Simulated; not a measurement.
# Ta2CN under changes of volume

One of the cells (11.035 Å³/atom); the others are scaled copies at fixed shape and fractional positions:

```xyz
4
Lattice="3.1468 0.0000 0.0000 0.0000 3.1468 0.0000 0.0000 0.0000 4.4577" Properties=species:S:1:pos:R:3 pbc="T T T"
Ta    1.5734    1.5734    2.2288
Ta    0.0000    0.0000    0.0000
N     1.5734    1.5734    0.0000
C     0.0000    0.0000    2.2288
```

The cell comes from a database or a generator and needn't be the stable form of this composition.

```yaml
Program: an electronic-structure code
Functional: PBE
Potentials_or_basis: built-in PAW
Cutoff: "420 eV (not typed: the program's choice for these potentials)"
k_mesh: 8 × 8 × 6
Occupations: fermi-dirac, width 0.05 eV
Spin: no spin polarisation
```

```csv
volume (Å³/atom),energy over the lowest point (meV/atom),pressure (GPa)
10.373,?,?
10.594,14.56,12.7
10.814,2.36,5.2
11.035,0.00,-1.6
11.256,6.47,-7.7
11.477,20.87,-13.1
11.697,42.44,-18.0
```

Q: What does the run at 10.373 Å³/atom give?

A: Energy over the lowest point 37.71 meV/atom; pressure 21.1 GPa.

Worked out: A Birch-Murnaghan fit of order 3 (a polynomial in V^(-2/3)) to the other rows has its minimum at 10.98 Å³/atom with B0 = V·E''(V) = 327 GPa and B' = 4.2 at fixed shape and positions, which overstates the stiffness. It gives 37.69 meV/atom at 10.373 Å³/atom, against the run's 37.71, and -dE/dV = 21.0 GPa, against 21.1.

Energies are extrapolated to zero smearing.

Run times: 7 timed runs behind this (PBE single point; inputs of 4 atoms) took 1.5 to 1.9 s of wall time each (median 1.5 s), on 2 threads of AMD EPYC 7B13 (Zen 3). Launch command: `dft run input.yaml --threads 2 --pin off --max-ram 5120MiB --backend cpu --events-out ev --progress --plain --runs-dir out`. The hosts were shared with other jobs. The program was a development build.
